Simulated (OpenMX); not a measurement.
The system is CaF2 (Fluorite).

```
Ca F
1.0
     0.00000    2.73100    2.73100
     2.73100    0.00000    2.73100
     2.73100    2.73100    0.00000
Ca F
1 2
Direct
  0.00000 0.00000 0.00000
  0.75000 0.75000 0.75000
  0.25000 0.25000 0.25000
```

```yaml
Program: OpenMX 3.8.5
Task: single point
Functional: PBE
Potentials_or_basis: OpenMX 2013 PBE set, Ca9.0-s3p2d1, F6.0-s2p2d1, grid cutoff 400 Ry
k_mesh: 9 × 9 × 9
Occupations: fermi-dirac, width 0.05 eV
Spin: no spin polarisation
```

On this cell: pressure 3.6 GPa; largest force zero by symmetry; band gap on the k mesh 7.25 eV, indirect (least direct gap 7.49 eV).

The same run follows on a disturbed copy (atoms moved at random, drawn with an rms of 0.05 Å):

```
Ca F
1.0
     0.00000    2.73100    2.73100
     2.73100    0.00000    2.73100
     2.73100    2.73100    0.00000
Ca F
1 2
Direct
  0.01836 0.99261 0.98939
  0.74299 0.75433 0.75807
  0.25247 0.23975 0.24184
```

Task: What does the disturbed cell give?

Result: The energy moves by +7.9 meV/atom; pressure 4.0 GPa; largest force 0.420 eV/Å; band gap on the k mesh 7.22 eV, indirect (least direct gap 7.47 eV).

Forces in eV/Å, atoms in the order of the input:
```
Ca   0.150 -0.142 -0.189
F   -0.415  0.021  0.061
F    0.244  0.121  0.133
```

Caveats: an odd mesh through Γ misses points on the zone boundary, where band edges often lie; the basis of atomic orbitals isn't converged, which shifts pressures, moduli and gaps.

Time and hardware: of two timed runs behind this (PBE single point; inputs of 3 atoms), the shorter took 2.3 min of wall time and the longer 2.7 min, on one thread of Intel Xeon 6975P-C (Granite Rapids). Launch command: `openmx CaF2.dat -nt 1 > CaF2.std`. The hosts were shared with other jobs.
